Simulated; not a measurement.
Runs of the program on CrCuSe2. The structure is trigonal, space group R3m (No. 160). Conventional cell: a = 3.676 Å, b = 3.676 Å, c = 19.370 Å, α = 90.00°, β = 90.00°, γ = 120.00°. Around Se (site symmetry 3m) lie 3 Cu at 2.54 Å and 3 Cr at 2.54 Å. Se (site symmetry 3m) has 1 Cu at 2.27 Å and 3 Cr at 2.54 Å as nearest neighbours. Cu (site symmetry 3m) is surrounded by 4 Se at 2.27 to 2.54 Å. Cr (site symmetry 3m) has 6 Se at 2.54 Å and 1 Cu at 2.79 Å as nearest neighbours.

```csv
level,gap on the mesh (eV),pressure (GPa),moment (μB),largest force (eV/Å)
PBEsol,0.11,-2.7,3.00,(b)
LDA,0.06,(a),2.99,0.82
PBE,0.17,1.8,3.00,0.80
r2SCAN,0.29,0.9,3.00,0.94
```

Alike in all rows: task band structure; potentials or basis all-electron LAPW, scalar-relativistic; spin collinear, ferromagnetic start; cell as given; k mesh 9 × 9 × 9; cutoff (eV) 351; smearing fermi-dirac 0.05 eV; basis error allowed 0.002 eV/atom.

**Question.** Estimate the missing entries.

**Answer.** (a) -5.9; (b) 0.81.

Caveats: only a ferromagnetic start was run, and an antiferromagnetic order may lie lower in energy.

A k mesh can miss the band edges, and the runs leave out spin-orbit coupling on Se.

Wall times with 4 atoms in the input: LDA band structure, 3.4 min; PBEsol band structure, 3.6 min; PBE band structure, 4.2 min; r2SCAN band structure, 4.3 min. They ran on 4 threads of Intel Xeon at 2.5 GHz (Skylake/Cascade Lake). This isn't a like-for-like benchmark. The hosts were shared, so the times are rough. The program was a development build.
